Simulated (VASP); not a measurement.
# Hf2S (P6_3/mmc) in VASP: settings compared, part 2 of 2

VASP 6.6.1.

## 4. Single point, PBE

The input, INCAR:

```
PREC = Accurate
ENCUT = 520
EDIFF = 1E-7
ISMEAR = -1
SIGMA = 0.05
LREAL = F
LASPH = T
NELM = 80
ALGO = Normal
ISIF = 2
LWAVE = F
LCHARG = F
GGA = PE
NBANDS = 35
```

The input, KPOINTS:

```
regular mesh
0
Gamma
  9 9 3
```

The input, POSCAR:

```
Hf2S
1.0
    3.3742737662      0.0000000000      0.0000000000
   -1.6871368831      2.9222068008      0.0000000000
    0.0000000000      0.0000000000     11.7174070300
Hf S
4 2
Direct
    0.3333333333      0.6666666667      0.1001883600
    0.6666666667      0.3333333333      0.6001883600
    0.3333333333      0.6666666667      0.3998116400
    0.6666666667      0.3333333333      0.8998116400
    0.0000000000      0.0000000000      0.2500000000
    0.0000000000      0.0000000000      0.7500000000
```

Potentials or basis: VASP PAW PBE potentials, release 64 (Hf_pv, S).

Launch:

```sh
$ cat potpaw_PBE.64/Hf_pv/POTCAR potpaw_PBE.64/S/POTCAR > POTCAR
$ mpirun -np 1 vasp_std > vasp.out
```

OUTCAR:

```text
PREC = Accurate
   ENCUT = 520
   EDIFF = 1E-7
   ISMEAR = -1
   LREAL = F
   LASPH = T
   NELM = 80
   ISIF = 2
   GGA = PE

 ion  position               nearest neighbor table
   1  0.333  0.667  0.100-   5 2.62   5 2.62   5 2.62   4 3.05   4 3.05   4 3.05   3 3.51
   2  0.667  0.333  0.600-   6 2.62   6 2.62   6 2.62   3 3.05   3 3.05   3 3.05   4 3.51
   3  0.333  0.667  0.400-   5 2.62   5 2.62   5 2.62   2 3.05   2 3.05   2 3.05   1 3.51
   4  0.667  0.333  0.900-   6 2.62   6 2.62   6 2.62   1 3.05   1 3.05   1 3.05   2 3.51
   5  0.000  0.000  0.250-   1 2.62   3 2.62   1 2.62   3 2.62   1 2.62   3 2.62
   6  0.000  0.000  0.750-   2 2.62   4 2.62   2 2.62   4 2.62   2 2.62   4 2.62

  LATTYP: Found a hexagonal cell.
 ALAT       =     3.3742737662
 C/A-ratio  =     3.4725715345

  Lattice vectors:

 A1 = (   3.3742737662,   0.0000000000,   0.0000000000)
 A2 = (  -1.6871368831,   2.9222068008,   0.0000000000)
 A3 = (   0.0000000000,   0.0000000000,  11.7174070300)

[... 183 lines left out ...]

 E-fermi :   6.5144     XC(G=0): -11.3861

 val. band max:        6.5073844522   @ k =   0.3333   0.2222   0.0000
 cond. band min:       6.5147108772   @ k =   0.2222   0.0000   0.0000
 fundamental gap:      0.0073264249
 Fermi energy:         6.5143580463

 k-point     1 :       0.0000    0.0000    0.0000
  band No.  band energies     occupation
      1     -24.8642      2.00000
      2     -24.7486      2.00000
      3     -24.4106      2.00000
      4     -24.3373      2.00000
      5     -24.3373      2.00000
      6     -24.3282      2.00000
[... 901 lines left out ...]
     34       9.6898      0.00000
     35      10.1160      0.00000

------------------------ aborting loop because EDIFF is reached ----------------------------------------

  FORCE on cell =-STRESS in cart. coord.  units (eV):
  Direction    XX          YY          ZZ          XY          YZ          ZX
  --------------------------------------------------------------------------------------
  -------------------------------------------------------------------------------------
  Total        0.8024875      0.8024875      1.8967044      0.0000000      0.0000000      0.0000000
  in kB       11.1282293     11.1282293     26.3019196      0.0000000      0.0000000      0.0000000
  external PRESSURE =      16.1861261 kB  Pullay stress =       0.0000000 kB

 VOLUME and BASIS-vectors are now :
 -----------------------------------------------------------------------------
  energy-cutoff  :      520.00
  volume of cell :      115.54
      direct lattice vectors                 reciprocal lattice vectors
     3.374273766  0.000000000  0.000000000     0.296360067  0.171103565  0.000000000
    -1.687136883  2.922206801  0.000000000     0.000000000  0.342207129  0.000000000
     0.000000000  0.000000000 11.717407030     0.000000000  0.000000000  0.085343114

 POSITION                                       TOTAL-FORCE (eV/Angst)
 -----------------------------------------------------------------------------------
     -0.00000      1.94814      1.17395        -0.000000      0.000000      0.066599
      1.68714      0.97407      7.03265         0.000000     -0.000000      0.066599
     -0.00000      1.94814      4.68476        -0.000000      0.000000     -0.066599
      1.68714      0.97407     10.54346         0.000000     -0.000000     -0.066599
      0.00000      0.00000      2.92935         0.000000     -0.000000     -0.000000
      0.00000      0.00000      8.78806         0.000000      0.000000     -0.000000
 -----------------------------------------------------------------------------------
    total drift:                                0.000000      0.000000     -0.000000

  FREE ENERGIE OF THE ION-ELECTRON SYSTEM (eV)
  ---------------------------------------------------
  free  energy   TOTEN  =       -54.1347795519 eV

  energy  without entropy=      -54.1108828731  energy(sigma->0) =      -54.12283121
```

stdout:

```text
POSCAR found type information on POSCAR HfS
 POSCAR found :  2 types and       6 ions
 scaLAPACK will be used
 LDA part: xc-table for (Slater+PW92), standard interpolation
 POSCAR, INCAR and KPOINTS ok, starting setup
 FFT: planning ... GRIDC
 FFT: planning ... GRID_SOFT
 FFT: planning ... GRID
 WAVECAR not read
 entering main loop
```

It took 1.7 min on 1 thread of Intel Xeon 6975P-C (Granite Rapids), shared host; peak memory 0.27 GiB.

What came out:

| Quantity | Value |
| --- | --- |
| Free energy | -54.1348 eV |
| Pressure | 1.6 GPa |
| Largest force | 0.067 eV/Å |
| Band gap on the k mesh | none (metal or under the smearing width) |

Forces in eV/Å, atoms in the order of the input:
```
Hf   0.000  0.000  0.067
Hf   0.000  0.000  0.067
Hf   0.000  0.000 -0.067
Hf   0.000  0.000 -0.067
S    0.000  0.000  0.000
S    0.000  0.000  0.000
```

The run has no spin-orbit coupling, so splittings on Hf are missing.

## 5. Single point, PBE (atoms moved at random, drawn with an rms of 0.05 Å)

The input, INCAR:

```
SYSTEM = Hf2S
PREC = Accurate
ENCUT = 520
EDIFF = 1E-7
ISMEAR = -1
SIGMA = 0.05
LREAL = .FALSE.
LASPH = .TRUE.
NELM = 100
ALGO = Normal
ISIF = 2
LWAVE = .FALSE.
LCHARG = .FALSE.
GGA = PE
NBANDS = 35
```

The input, KPOINTS:

```
regular mesh
0
G
  9 9 3
  0 0 0
```

The input, POSCAR:

```
Hf2S
1.0
    3.3742737662      0.0000000000      0.0000000000
   -1.6871368831      2.9222068008      0.0000000000
    0.0000000000      0.0000000000     11.7174070300
Hf S
4 2
Direct
    0.3413330000      0.6597560000      0.1003580000
    0.6693530000      0.3429710000      0.6022070000
    0.3264080000      0.6690370000      0.3946180000
    0.6534750000      0.3397600000      0.9024220000
   -0.0164320000     -0.0038380000      0.2482260000
   -0.0065200000     -0.0174960000      0.7517880000
```

Potentials or basis: VASP PAW PBE potentials, release 64 (Hf_pv, S).

Launch:

```sh
$ cat potpaw_PBE.64/Hf_pv/POTCAR potpaw_PBE.64/S/POTCAR > POTCAR
$ mpirun -np 1 vasp_std > vasp.out
```

OUTCAR:

```text
SYSTEM = Hf2S
   PREC = Accurate
   ENCUT = 520
   EDIFF = 1E-7
   ISMEAR = -1
   LREAL = .FALSE.
   LASPH = .TRUE.
   NELM = 100
   ISIF = 2
   GGA = PE

 ion  position               nearest neighbor table
   1  0.341  0.660  0.100-   5 2.55   5 2.60   5 2.67   4 2.97   4 3.06   4 3.07   3 3.45
   2  0.669  0.343  0.602-   6 2.56   6 2.64   6 2.66   3 3.10   3 3.12   3 3.13   4 3.52
   3  0.326  0.669  0.395-   5 2.57   5 2.60   5 2.61   2 3.10   2 3.12   2 3.13   1 3.45
   4  0.653  0.340  0.902-   6 2.58   6 2.62   6 2.70   1 2.97   1 3.06   1 3.07   2 3.52
   5  0.984  0.996  0.248-   1 2.55   3 2.57   1 2.60   3 2.60   3 2.61   1 2.67
   6  0.993  0.983  0.752-   2 2.56   4 2.58   4 2.62   2 2.64   2 2.66   4 2.70

  LATTYP: Found a hexagonal cell.
 ALAT       =     3.3742737662
 C/A-ratio  =     3.4725715345

  Lattice vectors:

 A1 = (   3.3742737662,   0.0000000000,   0.0000000000)
 A2 = (  -1.6871368831,   2.9222068008,   0.0000000000)
 A3 = (   0.0000000000,   0.0000000000,  11.7174070300)

Analysis of symmetry for initial positions (statically):
=====================================================================
 Subroutine PRICEL returns:
[... 210 lines left out ...]
 fundamental gap:      0.0082561879
 Fermi energy:         6.4678409957

 k-point     1 :       0.0000    0.0000    0.0000
  band No.  band energies     occupation
      1     -24.8654      2.00000
      2     -24.7392      2.00000
      3     -24.4419      2.00000
      4     -24.3484      2.00000
      5     -24.3443      2.00000
      6     -24.3356      2.00000
[... 1509 lines left out ...]
     34      10.5413      0.00000
     35      10.6547      0.00000

 [... further k-points ...]

------------------------ aborting loop because EDIFF is reached ----------------------------------------

  FORCE on cell =-STRESS in cart. coord.  units (eV):
  Direction    XX          YY          ZZ          XY          YZ          ZX
  --------------------------------------------------------------------------------------
  -------------------------------------------------------------------------------------
  Total        0.8688044      1.1942349      1.9865512      0.2480119      0.1032699      0.1303416
  in kB       12.0478577     16.5606575     27.5478408      3.4392228      1.4320616      1.8074687
  external PRESSURE =      18.7187853 kB  Pullay stress =       0.0000000 kB

 VOLUME and BASIS-vectors are now :
 -----------------------------------------------------------------------------
  energy-cutoff  :      520.00
  volume of cell :      115.54
      direct lattice vectors                 reciprocal lattice vectors
     3.374273766  0.000000000  0.000000000     0.296360067  0.171103565  0.000000000
    -1.687136883  2.922206801  0.000000000     0.000000000  0.342207129  0.000000000
     0.000000000  0.000000000 11.717407030     0.000000000  0.000000000  0.085343114

 POSITION                                       TOTAL-FORCE (eV/Angst)
 -----------------------------------------------------------------------------------
      0.03865      1.92794      1.17594        -0.533771      0.082387      0.123946
      1.67994      1.00223      7.05630        -0.033653     -0.331915     -0.357263
     -0.02737      1.95506      4.62390        -0.008400     -0.079938      0.648998
      1.63178      0.99285     10.57405         0.383059     -0.329169     -0.416483
      1.63817      2.91099      2.90857         0.401791      0.100391      0.007528
      1.69465      2.87108      8.80901        -0.209026      0.558244     -0.006726
 -----------------------------------------------------------------------------------
    total drift:                                0.000044     -0.000006     -0.000094

  FREE ENERGIE OF THE ION-ELECTRON SYSTEM (eV)
  ---------------------------------------------------
  free  energy   TOTEN  =       -54.0514739867 eV

  energy  without entropy=      -54.0292614484  energy(sigma->0) =      -54.04036772
```

Run time: 8.4 min. Hardware: 1 thread of Intel Xeon 6975P-C (Granite Rapids), shared host; peak memory 0.5 GiB.

Results:

| Property | Result |
| --- | --- |
| Free energy | -54.0515 eV |
| Pressure | 1.9 GPa |
| Largest force | 0.655 eV/Å |
| Band gap on the k mesh | none (metal or under the smearing width) |

Forces on the atoms (eV/Å):
```
Hf  -0.534  0.082  0.124
Hf  -0.034 -0.332 -0.357
Hf  -0.008 -0.080  0.649
Hf   0.383 -0.329 -0.416
S    0.402  0.100  0.008
S   -0.209  0.558 -0.007
```

## 6. The runs side by side

| level | cell | ladder | gap on the mesh (eV) | pressure (GPa) | largest force (eV/Å) |
| --- | --- | --- | --- | --- | --- |
| PBEsol | as given | free | none | -3.3 | 0.16 |
| PBEsol | atoms moved at random, drawn with an rms of 0.05 Å | free | none | -3.0 | 0.70 |
| PBE | as given | - | none | 1.6 | 0.07 |
| PBE | atoms moved at random, drawn with an rms of 0.05 Å | - | none | 1.9 | 0.65 |

Alike in all rows: task single point; potentials or basis VASP PAW PBE potentials, release 64 (Hf_pv, S); no spin polarisation; k mesh 9 × 9 × 3; cutoff (eV) 520; smearing fermi-dirac 0.05 eV.

Caveats: the PAW data sets were made with another functional, which shifts forces and pressure a little (some runs).

Absolute energies hang on the potentials; compare differences alone.
